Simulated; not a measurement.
Geometry optimisation: input, command and trajectory.

```yaml
crystal:
  lattice:
    - [5.470093659, -5.470093659, -5.470093659]
    - [-5.470093659, -5.470093659, 5.470093659]
    - [-5.470093659, 5.470093659, -5.470093659]
  atoms:
    - { symbol: Si, position: [0.5, 0.75, 0.0] }
    - { symbol: Si, position: [0.5, 0.0, 0.75] }
    - { symbol: Si, position: [0.5, 0.25, 0.5] }
    - { symbol: Si, position: [0.25, 0.75, 0.25] }
    - { symbol: Si, position: [0.5, 0.5, 0.25] }
    - { symbol: Si, position: [0.25, 0.0, 0.0] }
    - { symbol: Si, position: [0.25, 0.25, 0.75] }
    - { symbol: Si, position: [0.0, 0.75, 0.5] }
    - { symbol: Si, position: [0.25, 0.5, 0.5] }
    - { symbol: Si, position: [0.0, 0.0, 0.25] }
    - { symbol: Si, position: [0.0, 0.25, 0.0] }
    - { symbol: Si, position: [0.75, 0.75, 0.75] }
    - { symbol: Si, position: [0.0, 0.5, 0.75] }
    - { symbol: Si, position: [0.75, 0.0, 0.5] }
    - { symbol: Si, position: [0.75, 0.25, 0.25] }
    - { symbol: Si, position: [0.75, 0.5, 0.0] }
    - { symbol: Si, position: [0.25, 0.75, 0.0] }
    - { symbol: Si, position: [0.25, 1.0, 0.75] }
    - { symbol: Si, position: [0.25, 0.25, 0.5] }
    - { symbol: Si, position: [0.0, 0.75, 0.25] }
    - { symbol: Si, position: [0.25, 0.5, 0.25] }
    - { symbol: Si, position: [1.0, 1.0, 1.0] }
    - { symbol: Si, position: [0.0, 0.25, 0.75] }
    - { symbol: Si, position: [0.75, 0.75, 0.5] }
    - { symbol: Si, position: [0.0, 0.5, 0.5] }
    - { symbol: Si, position: [0.75, 1.0, 0.25] }
    - { symbol: Si, position: [0.75, 0.25, 0.0] }
    - { symbol: Si, position: [0.5, 0.75, 0.75] }
    - { symbol: Si, position: [0.75, 0.5, 0.75] }
    - { symbol: Si, position: [0.5, 1.0, 0.5] }
    - { symbol: Si, position: [0.5, 0.25, 0.25] }
    - { symbol: Si, position: [0.5, 0.5, 0.0] }
    - { symbol: Cu, position: [0.511159625, 0.5034785143, 0.5205634388] }
total_charge: 1
basis:
  ecutwfc: 420
  xc_grid: 2
kpoints:
  mp_grid: { grid: [2, 2, 2], shift: [0.5, 0.5, 0.5] }
hamiltonian:
  xc: pbe
scf:
  occupations: { method: gaussian, width: 0.02 }
output:
  forces: true
  stress: false
  eigenvalues: true
relax:
  adjacent_minimum: "off"
  f_tol: 0.02
  max_steps: 60
```

```bash
dft run input.yaml --threads 4 --pin off --max-ram 8192MiB --backend cpu --events-out ev --progress --plain --runs-dir out
```

Computed with DFT PBE, scalar-relativistic, plane waves, PAW.

The cell holds a point defect: Cu interstitial, charge +1.

Of 5 frames 4 are shown, positions in Å and forces in eV/Å; the SCF threshold varies from step to step.

```xyz
33
Lattice="5.4701 -5.4701 -5.4701 -5.4701 -5.4701 5.4701 -5.4701 5.4701 -5.4701" Properties=species:S:1:pos:R:3:forces:R:3 pbc="T T T" step=1 free_energy_over_end_meV_per_atom=6.12
Si   -1.3675   -6.8376    1.3675    0.0236    0.0834   -0.0870
Si   -1.3675    1.3675   -6.8376    0.0074   -0.0983    0.0955
Si   -1.3675   -1.3675   -4.1026    0.7860    0.6881   -0.5752
Si   -4.1026   -4.1026    1.3675   -0.0771   -0.0741    0.0184
Si   -1.3675   -4.1026   -1.3675    0.2502   -0.2305    0.2931
Si    1.3675   -1.3675   -1.3675    0.0141    0.0874    0.0823
Si   -4.1026    1.3675   -4.1026   -0.0814   -0.0196   -0.0840
Si   -6.8376   -1.3675    1.3675    0.0789    0.0015   -0.0854
Si   -4.1026   -1.3675   -1.3675   -0.3758    0.4023    0.5334
Si   -1.3675    1.3675   -1.3675    0.0968    0.0009    0.0947
Si   -1.3675   -1.3675    1.3675    0.0756    0.0786    0.0221
Si   -4.1026   -4.1026   -4.1026   -0.8313   -0.9445   -0.7416
Si   -6.8376    1.3675   -1.3675    0.0976   -0.0984    0.0264
Si    1.3675   -1.3675   -6.8376   -0.0895   -0.0065    0.0834
Si    1.3675   -4.1026   -4.1026    0.0022   -0.0763   -0.0820
Si    1.3675   -6.8376   -1.3675   -0.0910    0.0901    0.0337
Si   -2.7350   -5.4701    2.7350   -0.0109    0.0001    0.0088
Si   -8.2051   -2.7350    0.0000    0.0043    0.0057   -0.0017
Si   -2.7350    0.0000   -2.7350   -0.0105    0.2744    0.0145
Si   -5.4701   -2.7350    2.7350   -0.0010   -0.0121   -0.0001
Si   -2.7350   -2.7350    0.0000    0.0114   -0.0104    0.1543
Si   -5.4701   -5.4701   -5.4701   -0.0930   -0.0795   -0.1027
Si   -5.4701    2.7350   -2.7350   -0.0005    0.0119    0.0061
Si   -2.7350   -5.4701   -2.7350    0.0284   -0.2219    0.0303
Si   -5.4701    0.0000    0.0000   -0.1061    0.1026    0.0832
Si   -2.7350   -8.2051    0.0000   -0.0019   -0.0060   -0.0018
Si    2.7350   -5.4701   -2.7350    0.0131    0.0005   -0.0030
Si   -5.4701   -2.7350   -2.7350   -0.3141    0.0181    0.0212
Si   -2.7350   -2.7350   -5.4701    0.0086    0.0063   -0.4354
Si   -5.4701   -5.4701    0.0000    0.0815    0.0943   -0.1074
Si    0.0000   -2.7350   -2.7350    0.1973   -0.0213    0.0242
Si    0.0000   -5.4701    0.0000    0.0972   -0.1001    0.0904
Cu   -2.8055   -2.7026   -2.8895    0.2100    0.0534    0.5911
33
Lattice="5.4701 -5.4701 -5.4701 -5.4701 -5.4701 5.4701 -5.4701 5.4701 -5.4701" Properties=species:S:1:pos:R:3:forces:R:3 pbc="T T T" step=2 free_energy_over_end_meV_per_atom=1.21
Si   -1.3702   -6.8342    1.3647   -0.0034   -0.0050    0.0073
Si   -1.3725    1.3649   -6.8341    0.0019    0.0088   -0.0055
Si   -1.3332   -1.3361   -4.1316    0.2938    0.2467   -0.1979
Si   -4.1013   -4.1019    1.3769    0.0051    0.0027    0.0030
Si   -1.3500   -4.1192   -1.3477    0.0292   -0.0216    0.0459
Si    1.3755   -1.3681   -1.3668    0.0011   -0.0075   -0.0026
Si   -4.1050    1.3707   -4.1047    0.0042    0.0043    0.0057
Si   -6.8362   -1.3731    1.3673   -0.0022   -0.0037    0.0072
Si   -4.1256   -1.3437   -1.3384   -0.0925    0.1031    0.1606
Si   -1.3657    1.3736   -1.3650   -0.0074   -0.0018   -0.0052
Si   -1.3682   -1.3690    1.3773   -0.0031   -0.0057    0.0021
Si   -4.1371   -4.1399   -4.1355   -0.3196   -0.3748   -0.2798
Si   -6.8322    1.3624   -1.3706   -0.0090    0.0100    0.0025
Si    1.3674   -1.3742   -6.8360    0.0082   -0.0015   -0.0024
Si    1.3739   -4.1032   -4.1024    0.0043    0.0019    0.0060
Si    1.3624   -6.8322   -1.3697    0.0095   -0.0087   -0.0006
Si   -2.7330   -5.4707    2.7366   -0.0020   -0.0012   -0.0023
Si   -8.2044   -2.7360    0.0015   -0.0010    0.0011    0.0047
Si   -2.7339    0.0113   -2.7344   -0.0057    0.0834   -0.0060
Si   -5.4699   -2.7343    2.7371    0.0019    0.0000   -0.0029
Si   -2.7353   -2.7346    0.0098   -0.0026    0.0006    0.0568
Si   -5.4983   -5.5002   -5.4970    0.0035    0.0078    0.0011
Si   -5.4690    2.7335   -2.7333    0.0025    0.0014   -0.0025
Si   -2.7363   -5.4798   -2.7355    0.0004   -0.0707   -0.0044
Si   -5.4898    0.0204    0.0243   -0.0058    0.0044   -0.0030
Si   -2.7339   -8.2050    0.0013   -0.0015    0.0002    0.0046
Si    2.7349   -5.4700   -2.7327   -0.0006   -0.0007   -0.0031
Si   -5.4826   -2.7362   -2.7347   -0.0967    0.0047   -0.0045
Si   -2.7349   -2.7355   -5.4869   -0.0012    0.0020   -0.1431
Si   -5.4420   -5.4440   -0.0240   -0.0064   -0.0020   -0.0018
Si    0.0095   -2.7339   -2.7352    0.0646   -0.0014   -0.0054
Si    0.0155   -5.4848    0.0172    0.0084   -0.0099    0.0054
Cu   -2.8059   -2.7010   -2.8884    0.1219    0.0332    0.3601
33
Lattice="5.4701 -5.4701 -5.4701 -5.4701 -5.4701 5.4701 -5.4701 5.4701 -5.4701" Properties=species:S:1:pos:R:3:forces:R:3 pbc="T T T" step=3 free_energy_over_end_meV_per_atom=0.40
Si   -1.3717   -6.8349    1.3657    0.0044    0.0044   -0.0005
Si   -1.3735    1.3694   -6.8381    0.0006    0.0051   -0.0006
Si   -1.3113   -1.3186   -4.1436    0.0099    0.0123   -0.0280
Si   -4.0988   -4.1001    1.3807   -0.0031   -0.0070   -0.0096
Si   -1.3465   -4.1217   -1.3422   -0.0205    0.0167   -0.0281
Si    1.3784   -1.3722   -1.3699   -0.0051   -0.0026    0.0050
Si   -4.1049    1.3725   -4.1044   -0.0048   -0.0055   -0.0021
Si   -6.8373   -1.3760    1.3694    0.0068    0.0055    0.0011
Si   -4.1341   -1.3338   -1.3221    0.0035   -0.0082   -0.0211
Si   -1.3704    1.3749   -1.3694   -0.0042   -0.0013   -0.0009
Si   -1.3709   -1.3723    1.3811    0.0065    0.0023   -0.0090
Si   -4.1563   -4.1638   -4.1505   -0.0329   -0.0314   -0.0432
Si   -6.8360    1.3664   -1.3710   -0.0023    0.0035   -0.0008
Si    1.3713   -1.3769   -6.8388    0.0036    0.0041    0.0051
Si    1.3772   -4.1025   -4.1008   -0.0070   -0.0073   -0.0007
Si    1.3646   -6.8343   -1.3702    0.0002    0.0008    0.0020
Si   -2.7324   -5.4710    2.7371    0.0020   -0.0007    0.0001
Si   -8.2041   -2.7364    0.0021    0.0003   -0.0012    0.0047
Si   -2.7352    0.0136   -2.7368    0.0088    0.0019   -0.0057
Si   -5.4695   -2.7345    2.7379    0.0027    0.0011    0.0009
Si   -2.7365   -2.7341    0.0163   -0.0049    0.0057    0.0048
Si   -5.5121   -5.5141   -5.5108    0.0001    0.0046   -0.0030
Si   -5.4686    2.7330   -2.7327    0.0017   -0.0020    0.0006
Si   -2.7372   -5.4840   -2.7381   -0.0165   -0.0025   -0.0150
Si   -5.4989    0.0293    0.0324    0.0011   -0.0023   -0.0098
Si   -2.7334   -8.2052    0.0019    0.0007    0.0002    0.0048
Si    2.7352   -5.4702   -2.7319   -0.0011   -0.0015    0.0014
Si   -5.4840   -2.7354   -2.7368   -0.0038   -0.0125   -0.0100
Si   -2.7357   -2.7350   -5.4861   -0.0031   -0.0050   -0.0124
Si   -5.4298   -5.4318   -0.0366   -0.0067   -0.0022   -0.0021
Si    0.0146   -2.7336   -2.7379    0.0024    0.0132   -0.0109
Si    0.0193   -5.4890    0.0202   -0.0041    0.0029   -0.0071
Cu   -2.7983   -2.7015   -2.8666    0.0648    0.0089    0.1899
33
Lattice="5.4701 -5.4701 -5.4701 -5.4701 -5.4701 5.4701 -5.4701 5.4701 -5.4701" Properties=species:S:1:pos:R:3:forces:R:3 pbc="T T T" step=5 free_energy_over_end_meV_per_atom=0.00
Si   -1.3761   -6.8369    1.3635    0.0006    0.0002   -0.0001
Si   -1.3764    1.3693   -6.8426    0.0006    0.0001   -0.0005
Si   -1.3277   -1.3260   -4.1477    0.0012    0.0028   -0.0022
Si   -4.1033   -4.1011    1.3715   -0.0005   -0.0004   -0.0020
Si   -1.3324   -4.1389   -1.3346    0.0033   -0.0029    0.0040
Si    1.3733   -1.3680   -1.3724   -0.0015    0.0003   -0.0001
Si   -4.1043    1.3752   -4.1066   -0.0002   -0.0008   -0.0001
Si   -6.8399   -1.3744    1.3643    0.0001    0.0015   -0.0005
Si   -4.1442   -1.3270   -1.3311   -0.0024    0.0029    0.0023
Si   -1.3705    1.3754   -1.3727   -0.0002   -0.0008   -0.0004
Si   -1.3702   -1.3680    1.3714    0.0003    0.0005   -0.0018
Si   -4.1456   -4.1439   -4.1479   -0.0021   -0.0001   -0.0020
Si   -6.8400    1.3689   -1.3786   -0.0004    0.0002    0.0004
Si    1.3668   -1.3744   -6.8424   -0.0003    0.0014   -0.0002
Si    1.3735   -4.1013   -4.1058   -0.0017   -0.0003   -0.0004
Si    1.3657   -6.8369   -1.3783   -0.0001    0.0000    0.0002
Si   -2.7365   -5.4697    2.7313   -0.0003    0.0004   -0.0007
Si   -8.2068   -2.7345   -0.0038   -0.0002    0.0000   -0.0003
Si   -2.7370    0.0145   -2.7398    0.0000    0.0003   -0.0004
Si   -5.4717   -2.7343    2.7314    0.0000   -0.0002   -0.0008
Si   -2.7375   -2.7338    0.0101   -0.0004    0.0002   -0.0012
Si   -5.5051   -5.5026   -5.5073    0.0017    0.0020    0.0009
Si   -5.4716    2.7355   -2.7388   -0.0003    0.0002   -0.0007
Si   -2.7376   -5.4835   -2.7401   -0.0004   -0.0002   -0.0005
Si   -5.5038    0.0327    0.0281    0.0002   -0.0005   -0.0020
Si   -2.7365   -8.2045   -0.0038   -0.0003    0.0000   -0.0002
Si    2.7333   -5.4695   -2.7386    0.0000    0.0001   -0.0007
Si   -5.4858   -2.7344   -2.7398   -0.0004    0.0000   -0.0004
Si   -2.7371   -2.7343   -5.4884   -0.0002    0.0002    0.0010
Si   -5.4389   -5.4364   -0.0368   -0.0020   -0.0015    0.0004
Si    0.0123   -2.7337   -2.7401   -0.0001    0.0004   -0.0005
Si    0.0279   -5.4991    0.0257   -0.0002    0.0000   -0.0008
Cu   -2.7434   -2.7286   -2.7496    0.0064   -0.0060    0.0104
```

The run took 46 s on 4 threads of Intel(R) Xeon(R) Platinum 8175M CPU @ 2.50GHz (Skylake/Cascade Lake) (shared host), peak memory 1.6 GiB.